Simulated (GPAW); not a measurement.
## HfCuSi2: band structure with PBEsol+U

Crystal: HfCuSi2.

```
Hf Cu Si
1.0
     3.66138    0.00000    0.00000
     0.00000    3.66138    0.00000
     0.00000    0.00000    8.96353
Hf Cu Si
2 2 4
Cartesian
  1.8307 0.0000 6.5805
  0.0000 1.8307 2.3830
  1.8307 1.8307 0.0000
  0.0000 0.0000 0.0000
  0.0000 1.8307 7.4381
  1.8307 0.0000 1.5254
  0.0000 0.0000 4.4818
  1.8307 1.8307 4.4818
```

The cell comes from a database or a generator and needn't be the stable form of this composition.

```json
{
 "Program": "GPAW 26.7.0",
 "Task": "band structure",
 "Functional": "PBEsol",
 "Potentials or basis": "PAW data sets generated in the run's folder for this functional",
 "Cutoff": "600 eV",
 "Basis": "pw",
 "k mesh": "5 × 5 × 3",
 "Occupations": "fermi-dirac, width 0.05 eV",
 "Spin": "no spin polarisation",
 "Hubbard terms": "Cu d U = 6 eV",
 "Maxiter": "150",
 "Band path": "GXMGZRAZ,XR,MA",
 "Band points": "80"
}
```

```yaml
Pressure: -0.6 GPa
Largest_force: 0.377 eV/Å
Band_gap_along_the_path: none (metal or under the smearing width)
```

Forces in eV/Å, atoms in the order of the input:
```
Hf   0.000  0.000  0.074
Hf   0.000  0.000 -0.074
Cu   0.000  0.000  0.000
Cu   0.000  0.000  0.000
Si   0.000  0.000 -0.377
Si   0.000  0.000  0.377
Si   0.000  0.000  0.000
Si   0.000  0.000  0.000
```

Stress tensor (GPa, compression positive):
```
-0.52  0.00  0.00
 0.00 -0.52  0.00
 0.00  0.00 -0.75
```

Levels at the corners of the path, in eV from the Fermi level:
| point | band 29 | band 30 | band 31 | band 32 | band 33 | band 34 |
| --- | --- | --- | --- | --- | --- | --- |
| Γ | -0.80 | -0.66 | 1.36 | 1.36 | 1.47 | 2.47 |
| X | -0.99 | -0.99 | 0.11 | 0.11 | 1.41 | 1.41 |
| M | -2.30 | -2.30 | -1.64 | -1.64 | 3.55 | 3.55 |
| Γ | -0.80 | -0.66 | 1.36 | 1.36 | 1.47 | 2.47 |
| Z | -1.01 | -1.01 | 1.36 | 1.73 | 1.73 | 2.33 |
| R | -0.35 | -0.35 | 0.41 | 0.41 | 2.01 | 2.01 |
| A | -1.99 | -1.99 | -1.64 | -1.64 | 1.91 | 1.91 |
| Z | -1.01 | -1.01 | 1.36 | 1.73 | 1.73 | 2.33 |
| X | -0.99 | -0.99 | 0.11 | 0.11 | 1.41 | 1.41 |
| R | -0.35 | -0.35 | 0.41 | 0.41 | 2.01 | 2.01 |
| M | -2.30 | -2.30 | -1.64 | -1.64 | 3.55 | 3.55 |
| A | -1.99 | -1.99 | -1.64 | -1.64 | 1.91 | 1.91 |

It took 4.6 min on 1 thread of Intel(R) Xeon(R) Platinum 8488C (Sapphire Rapids), with other jobs on the host, peak memory 0.84 GiB.

Caveat: with these Cu and Au data sets, volumes or pressures lay over 1.5 % or 2 GPa off other programs in two to four cells of ten; spin-orbit coupling is left out, which moves the levels of the heavy elements; U without spin polarisation on a metal has little footing; the U is typed as a test and isn't derived for this compound.
